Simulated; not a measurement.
I need a charge-density difference against the sublattices of Cu3Si, space group I4/mmm. Use the program's Python interface. Settings (first run): PBEsol, PAW, cutoff 460 eV, 9×9×9 k-points, Fermi-Dirac smearing of 0.15 eV, D3BJATM dispersion.

```xyz
4
Lattice="-1.7984 1.7984 3.5806 1.7984 -1.7984 3.5806 1.7984 1.7984 -3.5806" Properties=species:S:1:pos:R:3 pbc="T T T"
Si    0.0000    0.0000    0.0000
Cu    0.0000    1.7984    1.7903
Cu    1.7984    0.0000    1.7903
Cu    0.0000    0.0000    3.5806
```

Script `drho.py`:
```python
import dft as az
import numpy as np

vectors0 = np.array([
    [-1.798363, 1.798363, 3.580638],
    [1.798363, -1.798363, 3.580638],
    [1.798363, 1.798363, -3.580638],
])
sites = [
    ('Si', [0.0, 0.0, 0.0]),
    ('Cu', [0.75, 0.25, 0.5]),
    ('Cu', [0.25, 0.75, 0.5]),
    ('Cu', [0.5, 0.5, 0.0]),
]


def crystal_on(cell):
    crystal = az.Crystal(lattice=az.Lattice.of(cell))
    for symbol, position in sites:
        crystal = crystal.atom(symbol, position)
    return crystal

def solve(crystal):
    return (
        crystal.calculation()
        .functional('pbesol', dispersion='d3bjatm')
        .occupations(az.OccupationsMethod.FERMI_DIRAC, width=0.15)
        .scf(tolerance=1e-08, max_iterations=200)
        .basis(460, grid_basis='typed')
        .kpoints(9, 9, 9)
        .density()
        .run(threads=1)
    )


whole = solve(crystal_on(vectors0))
difference = whole.density().channels[0].density_e_per_ang3.copy()
binding = whole.report['free_energy_ev']
for element in ['Si', 'Cu']:
    part = az.Crystal(lattice=az.Lattice.of(vectors0))
    for symbol, position in sites:
        if symbol == element:
            part = part.atom(symbol, position)
    alone = solve(part)
    difference -= alone.density().channels[0].density_e_per_ang3
    binding -= alone.report['free_energy_ev']
    print(f'{element} sublattice: {alone.report["n_electrons"]:g} electrons, {alone.report["n_iterations"]} iterations')

voxel = abs(np.linalg.det(vectors0)) / difference.size
print(f'energy of the crystal less its unpolarised sublattices: {binding / len(sites):.4f} eV/atom')
print(f'net charge of the difference {difference.sum() * voxel:.5f} e, charge rearranged {0.5 * np.abs(difference).sum() * voxel:.3f} e')
print(f'extremes {difference.min():.4f} and {difference.max():.4f} e/A^3')
for (symbol, position) in sites:
    index = tuple(int(round(p * n)) % n for p, n in zip(position, difference.shape))
    print(f'  change of the pseudo-density at the grid point nearest {symbol}: {difference[index]:+.4f} e/A^3')
```

```console
$ python drho.py
Si sublattice: 4 electrons, 8 iterations
Cu sublattice: 57 electrons, 8 iterations
energy of the crystal less its unpolarised sublattices: -1.3153 eV/atom
net charge of the difference 0.00000 e, charge rearranged 0.463 e
extremes -0.1586 and 0.0539 e/A^3
  change of the pseudo-density at the grid point nearest Si: -0.0022 e/A^3
  change of the pseudo-density at the grid point nearest Cu: -0.1513 e/A^3
  change of the pseudo-density at the grid point nearest Cu: -0.1513 e/A^3
  change of the pseudo-density at the grid point nearest Cu: -0.1586 e/A^3
```

Reading the output:
- The settings weren't tested for convergence.
- Dispersion corrections can be off by several per cent in the lattices of metals, and by several GPa in the pressure at a fixed cell.
- The mesh is modest for a metal, so energies can be off by several to tens of meV an atom and pressures by half a GPa or more; differences at equal mesh fare better.
- Densities and potentials on the grid are those of the valence electrons, and inside the cores they hang on the potentials used.
- This cell is a computed structure, which may not be the phase found in nature.
- Charge moved counts every rearrangement, bonding and polarisation too, and is no transfer between atoms; the bare sublattices are artificial references. Values near the nuclei depend on the potentials.
- Hardware and time: 17 s on 1 thread of Arm Neoverse V1, on a shared host, peak memory 0.45 GiB.
